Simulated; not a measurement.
# ThCu2P2: one crystal by all-electron and frozen-core methods, part 2 of 2

The same cell of ThCu2P2 is computed with full-potential LAPW, PAW on the default files and datasets made for this crystal, to set the results side by side.

DFT PBE; a database cell (COD). «Crystal datasets» are all-electron PAW datasets made for this crystal. Earlier steps stand in the parts before.

### 3 PAW on the default files

input.yaml

```yaml
crystal:
  lattice:
    - [4.0279998586, 0.0, 0.0]
    - [-2.0139999293, 3.488350204, 0.0]
    - [0.0, 0.0, 6.469]
  atoms:
    - { symbol: Th, position: [0.0, 0.0, 0.0] }
    - { symbol: Cu, position: [0.3333333333, 0.6666666667, 0.637] }
    - { symbol: Cu, position: [0.6666666667, 0.3333333333, 0.363] }
    - { symbol: P, position: [0.3333333333, 0.6666666667, 0.2645] }
    - { symbol: P, position: [0.6666666667, 0.3333333333, 0.7355] }
kpoints:
  mp_grid: { grid: [9, 9, 5] }
  band_path:
    path:
      - [0.0, 0.0, 0.0]
      - [0.5, 0.0, 0.0]
      - [0.3333333333, 0.3333333333, 0.0]
      - [0.0, 0.0, 0.0]
      - [0.0, 0.0, 0.5]
      - [0.5, 0.0, 0.5]
      - [0.3333333333, 0.3333333333, 0.5]
      - [0.0, 0.0, 0.5]
      - [0.5, 0.0, 0.5]
    npoints: 8
scf:
  occupations: { method: fermi_dirac, width: 0.05 }
hamiltonian:
  xc: pbe
  pseudopotentials: { kind: paw }
output:
  forces: true
  stress: true
  eigenvalues: true
  efg: { contact_densities: true }
  populations: true
  bader: true
  dos: { projected: true, de: 0.2, e_range: [-14, 8] }
```

Log:

```text
Th: projections on atomic orbitals take those of the free atom [Xe 4f14 5d10] 5f0 6s2 6p6 6d2 7s2, of charge +0.00 (hamiltonian.pseudopotentials.projection_atoms); the dataset's partial waves leave at most 9.8e-5 of an orbital's norm unspanned inside its sphere
Th: output.efg is read without spin–orbit coupling, which moves field gradients at and beside such atoms by some per cent and up to a factor of two; PAW files take it under magnetization.noncollinear and magnetization.spin_orbit
Engine: dft
Pseudopotentials: kind: paw
Pseudopotential: Th, paw, valence charge 12, recommended cutoff 420 eV (normal)
Pseudopotential: Cu, paw, valence charge 19, recommended cutoff 420 eV (normal)
Pseudopotential: P, paw, valence charge 5, recommended cutoff 420 eV (normal)
Functional definition: PBE
  parameter kappa = 0.804
  parameter beta = 0.06672455060314922
  exchange = pbe_x(kappa = kappa, mu = beta*pi^2/3)
  correlation = pbe_c(beta = beta)
Crystal: 5 atoms, lattice volume = 90.896 Å³
Basis set: ecut = 420 eV, 1785 PW (Γ), exchange–correlation on 54×54×90 points (8 copies of the dense FFT grid, shifted against one another)
Bands: 36, of which v1, the nominal top of the filled ones, is band 30 counted from 1 (29 counted from 0)
Symmetry: 12 space group operations
Space group: P-3m1 (ITA 164), of the structure as read, at distance tolerance 4.5e-5 Å
k-points: 50 of 405
Non-local potential: Th, projectors of the file, l = 0: 3, l = 1: 2, l = 2: 2, l = 3: 3
Non-local potential: Cu, projectors of the file, l = 0: 3, l = 1: 2, l = 2: 3, l = 3: 1
Non-local potential: P, projectors of the file, l = 0: 2, l = 1: 2, l = 2: 2
PAW form: soft (Blöchl's): semilocal exchange-correlation on the pseudo side does not see the compensation charge
PAW one-centre angular grid: Th, 590 points (default); XC on 64 Gauss nodes
PAW one-centre angular grid: Cu, 590 points (default); XC on 64 Gauss nodes
PAW one-centre angular grid: P, 110 points (default); XC on 64 Gauss nodes
Initial density: superposition of atomic densities (neutral atoms: chi_scale 0, normalization atom), corrected by the library's trained network
Initial wavefunctions: pseudopotential atomic-orbital guess
Functional: x = pbe(κ = 0.804, μ = 0.2195149727645171), c = pbe(β = 0.06672455060314922)
SCF iter   1: F=—  HF=-27999.321960 eV  |F-HF|=—  |Δ(HF+E_count)|=         —  Δρ=1.64e-3  dr2=1.24e-3  ethr=1.77e-3  ⟨swp⟩=6.6  Hψ=7567  notcnv=0
preconditioner: auto → Resta (q_TF=auto, 2.546 Å⁻¹)  ε∞=11.8  [insulator: Δε(μ)=0.278 eV  Ē_g=7.678 eV  σ=0.050 eV  W_gap=0.87  n_scr=22 (ndim 8)  ℏωp=25.2 eV  f_vac=0.013  D(μ)=0.04/eV (n_scr^D=0)  ε∞_Penn≈11.8]
SCF iter   2: F=—  HF=-27999.323230 eV  |F-HF|=—  |Δ(HF+E_count)|=   1.27e-3  Δρ=9.93e-4  dr2=4.18e-4  ethr=2.07e-6  ⟨swp⟩=3.2  Hψ=4129  notcnv=0
SCF iter   3: F=—  HF=-27999.323775 eV  |F-HF|=—  |Δ(HF+E_count)|=   5.44e-4  Δρ=1.47e-3  dr2=1.40e-3  ethr=6.96e-7  ⟨swp⟩=2.0  Hψ=3283  notcnv=0  defer=5  recentre
SCF iter   4: F=—  HF=-27999.323556 eV  |F-HF|=—  |Δ(HF+E_count)|=   2.18e-4  Δρ=1.73e-4  dr2=3.07e-5  ethr=6.96e-7  ⟨swp⟩=2.1  Hψ=2648  notcnv=0  defer=3
SCF iter   5: F=—  HF=-27999.323569 eV  |F-HF|=—  |Δ(HF+E_count)|=   1.29e-5  Δρ=8.31e-5  dr2=8.68e-6  ethr=5.12e-8  ⟨swp⟩=2.0  Hψ=2526  notcnv=0  defer=3
SCF iter   6: F=—  HF=-27999.323573 eV  |F-HF|=—  |Δ(HF+E_count)|=   4.06e-6  Δρ=3.96e-5  dr2=1.39e-6  ethr=1.45e-8  ⟨swp⟩=2.0  Hψ=2632  notcnv=0  defer=3
SCF iter   7: F=—  HF=-27999.323574 eV  |F-HF|=—  |Δ(HF+E_count)|=   4.28e-7  Δρ=1.35e-5  dr2=1.38e-7  ethr=2.32e-9  ⟨swp⟩=2.0  Hψ=2591  notcnv=0  defer=3
SCF iter   8: F=-27999.323574 eV  HF=-27999.323574 eV  |F-HF|=2.46e-8  |Δ(HF+E_count)|=   6.41e-9  Δρ=8.47e-6  dr2=4.47e-8  ethr=1.67e-10  ⟨swp⟩=6.6  Hψ=6964  notcnv=0
SCF 1 converged in 8 iterations: F = -27999.323574 eV  dr2 = 4.47e-8
NSCF: frozen V_eff on 65 k-points
SCF converged after 8 iterations
Free energy (F): -27999.323574 eV
Harris-Foulkes:  -27999.323574 eV  (|F-HF|=2.46e-8)
Internal energy: -27999.323049 eV  (E = F + TS)
E sigma→0 (E₀):  -27999.323311 eV
Entropy (-TS):   -0.000525 eV (-0.105 meV/atom)
Fermi energy:    13.099422 eV
--- Per-component energies (eV) ---
  E_band       = -835.594486
  E_kinetic    = 968.410485
  E_local      = -11742.456478  (includes V_loc(G=0)·N_el)
  E_nonlocal   = 1009.335404
  E_hartree    = 5215.712726
  E_xc         = -692.448675
  E_vxc        = -532.176849  (∫ρ·V_xc dr)
  E_paw        = -16515.898808  (= ΣΔE_a)
  E_vpaw       = -970.106822  (= ΣTr[D̂ρ^β])
  E_aug_tail   = 0.000525  (compensation charges beyond the density's cutoff)
  E_ewald      = -6241.978227
  E_smearing   = -0.000525  (= −TS)
  E_closure    = 0.000000  (closes the sum)
  Σ components = -27999.323574   (vs F -27999.323574, Δ=0.00e0)
--- Forces (eV/Å), atoms counted from 1 ---
  atom   1  Th     0.00000000    -0.00000000     0.00000000
  atom   2  Cu     0.00000000    -0.00000000     0.01088793
  atom   3  Cu     0.00000000     0.00000000    -0.01088793
  atom   4  P      0.00000000    -0.00000000     0.21201553
  atom   5  P      0.00000000     0.00000000    -0.21201553
  max |Σ_I F_I| component: 9.12e-31 eV/Å
--- Stress (GPa, compression-positive) ---
        0.162818       0.000000       0.000000
        0.000000       0.162818      -0.000000
        0.000000       0.000000       0.501778
  P = ⅓ Tr σ = 0.2758 GPa (2.758 kbar)
--- PAW observables at the nuclei: V_zz in 10²¹ V/m², potentials from the cell's mean, atoms counted from 1 ---
  atom   1  Th V_zz =    +5.968317   η = 0.0000   by run symmetry: allowed
            electrostatic potential = -20416.953267 V   contact ρ = 31074656.929778 e/Å³
  atom   2  Cu V_zz =    +1.278323   η = 0.0000   by run symmetry: allowed
            electrostatic potential = -3760.285079 V   contact ρ = 147555.717998 e/Å³
  atom   3  Cu V_zz =    +1.278323   η = 0.0000   by run symmetry: allowed
            electrostatic potential = -3760.285079 V   contact ρ = 147555.717998 e/Å³
  atom   4  P  V_zz =    +0.233484   η = 0.0000   by run symmetry: allowed
            electrostatic potential = -1500.958490 V   contact ρ = 16018.441195 e/Å³
  atom   5  P  V_zz =    +0.233484   η = 0.0000   by run symmetry: allowed
            electrostatic potential = -1500.958490 V   contact ρ = 16018.441195 e/Å³
--- Band table (eV; the first three rows and the last of 50) ---
  k-point 0: bands = ["-99.7691", "-99.7683", "-57.1900", "-57.1850", "-57.1237", "-57.1237", "-57.1194", "-57.1194", "-26.3095", "-4.7856", "-4.0485", "-4.0485", "1.0953", "3.2872", "7.3770", "8.7635", "8.7635", "8.8649", "8.8649", "9.2768", "9.6935", "9.6935", "10.1053", "10.3246", "10.3246", "11.7125", "11.7125", "12.3122", "12.9891", "12.9891", "14.1584", "14.6158", "14.6420", "14.6420", "15.2846", "15.2846"]
  k-point 1: bands = ["-99.7691", "-99.7682", "-57.1900", "-57.1850", "-57.1237", "-57.1237", "-57.1194", "-57.1194", "-26.3095", "-4.7938", "-4.0485", "-4.0485", "1.2644", "3.0131", "7.5713", "8.6779", "8.6779", "8.9568", "8.9568", "9.2798", "9.7358", "9.7358", "10.0880", "10.2846", "10.2846", "11.7536", "11.7536", "12.0964", "12.8166", "12.8166", "14.0692", "14.5989", "14.6738", "14.6738", "15.2790", "15.2790"]
  k-point 2: bands = ["-99.7691", "-99.7682", "-57.1900", "-57.1850", "-57.1237", "-57.1237", "-57.1194", "-57.1194", "-26.3095", "-4.8071", "-4.0484", "-4.0484", "1.7232", "2.4041", "7.9018", "8.6054", "8.6054", "9.0425", "9.0425", "9.2220", "9.8105", "9.8105", "10.1008", "10.2123", "10.2123", "11.7805", "11.8497", "11.8497", "12.5388", "12.5388", "13.9879", "14.4633", "14.6736", "14.6736", "15.2919", "15.2919"]
  k-point 49: bands = ["-99.7687", "-99.7687", "-57.1876", "-57.1876", "-57.1243", "-57.1215", "-57.1215", "-57.1189", "-26.2661", "-4.7091", "-4.7091", "-4.4444", "2.7695", "2.7695", "8.0219", "8.0219", "8.4696", "9.1320", "9.1320", "9.5838", "9.7092", "9.8086", "10.0578", "10.0578", "10.1425", "10.4381", "10.4381", "11.4451", "11.4451", "11.6218", "14.2684", "14.2684", "14.4726", "15.2583", "15.3291", "15.3291"]
--- Löwdin populations: 5 sites ---
  site symbol       q [e]
     0     Th     11.9434
     1     Cu     18.3388
     2     Cu     18.3388
     3      P      5.5060
     4      P      5.5060
  spilling = 0.006115 (of n_electrons = 60.000000)
--- Bader charges: 5 sites ---
  site symbol  charge [e]  shift [e]
     0     Th      1.8628     0.0000
     1     Cu      0.2094     0.0046
     2     Cu      0.2094     0.0046
     3      P     -1.1408     0.0046
     4      P     -1.1408     0.0046
  estimated error of the sums over rays = 6.2e-4 e
```

It took 31 s on 2 threads, shared host.

Result: pressure 0.28 GPa; gap 0.20 eV, indirect from Γ to L; largest force 0.212 eV/Å; Vzz Th1 5.97 (η = 0.00), Cu2 1.28 (η = 0.00), P4 0.23 (η = 0.00) (10²¹ V/m²).

```csv
atom,Bader charge (e),basin volume (Å³)
Th1,+1.86,21.12
Cu2,+0.21,13.98
P4,-1.14,20.91
```

### 4 Datasets made for this crystal

input.yaml, as its differences from that of step 3:

```diff
@@ -29,3 +29,3 @@
   xc: pbe
-  pseudopotentials: { kind: paw }
+  pseudopotentials: { kind: all_electron, datasets: crystal }
 output:
@@ -35,4 +35 @@
   efg: { contact_densities: true }
-  populations: true
-  bader: true
-  dos: { projected: true, de: 0.2, e_range: [-14, 8] }
```

Log, cut to the lines that bear on the results:

```text
[...]
Th: output.efg is read without spin–orbit coupling, which moves field gradients at and beside such atoms by some per cent and up to a factor of two; PAW files take it under magnetization.noncollinear and magnetization.spin_orbit
[...]
[... 1 set-up line as earlier in the session ...]
Pseudopotential: Th, paw, valence charge 12, recommended cutoff 280 eV (normal), Koelling and Harmon's equation, gaussian nucleus
Pseudopotential: Cu, paw, valence charge 19, recommended cutoff 280 eV (normal), Koelling and Harmon's equation, gaussian nucleus
Pseudopotential: P, paw, valence charge 5, recommended cutoff 280 eV (normal), Koelling and Harmon's equation, gaussian nucleus
[... 1 set-up line as earlier in the session ...]
[...]
Crystal: 5 atoms, lattice volume = 90.896 Å³
Basis set: ecut = 280 eV, 989 PW (Γ), exchange–correlation on 48×48×72 points (8 copies of the dense FFT grid, shifted against one another)
[...]
        0.000000       0.181595       0.000000
        0.000000       0.000000       0.519100
  P = ⅓ Tr σ = 0.2941 GPa (2.941 kbar)
  It holds what live shells' own plane waves past their cutoff add
--- PAW observables at the nuclei: V_zz in 10²¹ V/m², potentials from the cell's mean, atoms counted from 1 ---
  atom   1  Th V_zz =    +6.058172   η = 0.0000   by run symmetry: allowed
            electrostatic potential = -20417.058692 V   contact ρ = 31047118.426875 e/Å³
  atom   2  Cu V_zz =    +1.311367   η = 0.0000   by run symmetry: allowed
            electrostatic potential = -3760.164183 V   contact ρ = 147627.445665 e/Å³
  atom   3  Cu V_zz =    +1.311367   η = 0.0000   by run symmetry: allowed
            electrostatic potential = -3760.164183 V   contact ρ = 147627.445665 e/Å³
[...]
            electrostatic potential = -1500.794626 V   contact ρ = 16031.391499 e/Å³
[...]
            electrostatic potential = -1500.794626 V   contact ρ = 16031.391499 e/Å³
--- Band table (eV; the first three rows and the last of 50) ---
[... band rows left out ...]
[...]
```

Run time: 41 s. Hardware: 2 threads, shared host.

Result: pressure 0.29 GPa; gap 0.20 eV, indirect from Γ to L; largest force 0.214 eV/Å; Vzz Th1 6.06 (η = 0.00), Cu2 1.31 (η = 0.00), P4 0.24 (η = 0.00) (10²¹ V/m²).

```csv
atom,contact density (e/Å³)
Th1,3.104712e+07
Cu2,147627.4
P4,16031.39
```

### 5 Side by side

Highest filled and lowest empty level at the labelled points (eV from each run's valence-band top):

```csv
point,LAPW top,LAPW bottom,PAW top,PAW bottom,crystal datasets top,crystal datasets bottom
Γ,0.00,1.17,0.00,1.17,0.00,1.17
M,-1.21,1.04,-1.21,1.04,-1.21,1.04
K,-0.58,1.34,-0.58,1.34,-0.58,1.34
Γ,0.00,1.17,0.00,1.17,0.00,1.17
A,-0.50,0.99,-0.50,0.99,-0.50,0.99
L,-0.40,0.20,-0.40,0.20,-0.40,0.20
H,-1.45,1.24,-1.45,1.24,-1.45,1.24
A,-0.50,0.99,-0.50,0.99,-0.50,0.99
L,-0.40,0.20,-0.40,0.20,-0.40,0.20
```

| method | pressure (GPa) | gap (eV) | largest force (eV/Å) | Vzz Th1 (10²¹ V/m²) | Vzz Cu2 (10²¹ V/m²) | Vzz P4 (10²¹ V/m²) | SCF cycles, all passes |
| --- | --- | --- | --- | --- | --- | --- | --- |
| LAPW | 0.30 | 0.20 | 0.214 | – | – | – | 14 |
| PAW | 0.28 | 0.20 | 0.212 | 5.97 | 1.28 | 0.23 | 8 |
| crystal datasets | 0.29 | 0.20 | 0.214 | 6.06 | 1.31 | 0.24 | 15 |

### 6 What came out

This closing draws on all 2 parts.

| quantity | value |
| --- | --- |
| pressure | LAPW 0.30, PAW 0.28, crystal datasets 0.29 GPa |
| gap (LAPW) | 0.20 eV, indirect from Γ to L |
| largest force | LAPW 0.214, PAW 0.212, crystal datasets 0.214 eV/Å |
| Bader charges (PAW) | Th1 +1.86, Cu2 +0.21, P4 -1.14 e |

The pressure is within half a GPa of zero, so the volume is close to equilibrium at this level. A gap opens: 0.20 eV, indirect from Γ to L. Spin-orbit coupling is left out, though the cell holds Th; it can shift such gaps by tenths of an eV. The field gradient at Th1, the largest by crystal datasets, is 5.97 by PAW and 6.06 by crystal datasets (10²¹ V/m²), within 5 %. No spin–orbit coupling: at heavy atoms the gradients can be off by tens of per cent for that reason. In pressure, PAW differs from LAPW by -0.02 GPa and less than 0.01 eV in the gap. The forces differ by at most 2 meV/Å in a component, on a largest force of 0.214 eV/Å. LAPW took about 3 times as long as PAW (97 s against 31 s, on a shared host and with the outputs that each input asks for).
